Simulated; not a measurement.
MgB2:

```
Mg B
1.0
     3.08500    0.00000    0.00000
    -1.54250    2.67169    0.00000
     0.00000    0.00000    3.52300
Mg B
1 2
Direct
  0.00000 0.00000 0.00000
  0.66667 0.33333 0.50000
  0.33333 0.66667 0.50000
```

Base run:

| Item | Value |
| --- | --- |
| Program | unnamed code |
| Functional | LDA |
| Potentials or basis | all-electron LAPW, scalar-relativistic |
| Cutoff | 272 eV (chosen from the basis error) |
| Basis error allowed | 0.002 eV/atom |
| k mesh | 10 × 10 × 8 |
| Occupations | fermi-dirac, width 0.05 eV |
| Spin | no spin polarisation |

Its results: pressure -7.5 GPa.

Question: The run is repeated on the same cell with these changes: functional from LDA to r2SCAN. What comes out?

Answer: Pressure -2.1 GPa.

Of two timed runs behind this (inputs of 3 atoms), the shorter took 9.5 s of wall time and the longer 10 s, on 2 threads of Intel Xeon Platinum 8259CL (Skylake/Cascade Lake). The hosts were shared with other jobs. The program was a development build.
